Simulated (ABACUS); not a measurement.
## TiSeS under changes of volume

One of the cells (21.715 Å³/atom); the others are scaled copies at fixed shape and fractional positions:

```
Se Ti S
1.0
     3.48827    0.00000    0.00000
    -1.74413    3.02093    0.00000
     0.00000    0.00000    6.18189
Se Ti S
1 1 1
Direct
  0.66667 0.33333 0.24321
  0.33333 0.66667 0.98598
  0.00000 0.00000 0.77081
```

The cell comes from a database or a generator and needn't be the stable form of this composition.

```yaml
Program: ABACUS 3.10.1
Functional: PBE
Potentials_or_basis: PseudoDojo NC SR 0.4.1 PBE standard
Cutoff: 1184 eV
Density_cutoff: 4735 eV
Basis: plane waves
k_mesh: 9 × 9 × 5
Occupations: fermi-dirac, width 0.05 eV
Spin: no spin polarisation
```

```tsv
volume (Å³/atom)	energy over the lowest point (meV/atom)	pressure (GPa)	largest force (eV/Å)
20.412	?	?	?
20.846	13.67	4.5	0.728
21.280	4.28	2.5	0.486
21.715	0.00	0.7	0.259
22.149	0.33	-0.9	0.159
22.583	4.84	-2.4	0.316
23.017	13.11	-3.7	0.498
```

**Question.** What does the run at 20.412 Å³/atom give?

**Answer.** Energy over the lowest point 28.71 meV/atom; pressure 6.7 GPa; largest force 0.985 eV/Å.

Worked out: A Birch-Murnaghan fit of order 3 (a polynomial in V^(-2/3)) to the other rows has its minimum at 21.90 Å³/atom with B0 = V·E''(V) = 82 GPa and B' = 4.1 at fixed shape and positions, which overstates the stiffness. It gives 28.71 meV/atom at 20.412 Å³/atom, against the run's 28.71, and -dE/dV = 6.7 GPa, against 6.7.

Energies are extrapolated to zero smearing.

Caveats: this functional lacks dispersion, which binds the layers, so the pressure and a relaxed spacing across them are unreliable.

Cost: 7 timed runs behind this (PBE equation of state; inputs of 3 atoms) needed 31 to 37 s of wall time each (median 31 s), on 4 MPI ranks of AMD EPYC 7B13 (Zen 3). Launch command: `OMP_NUM_THREADS=1 mpirun -np 4 abacus > log`. The hosts were shared with other jobs.
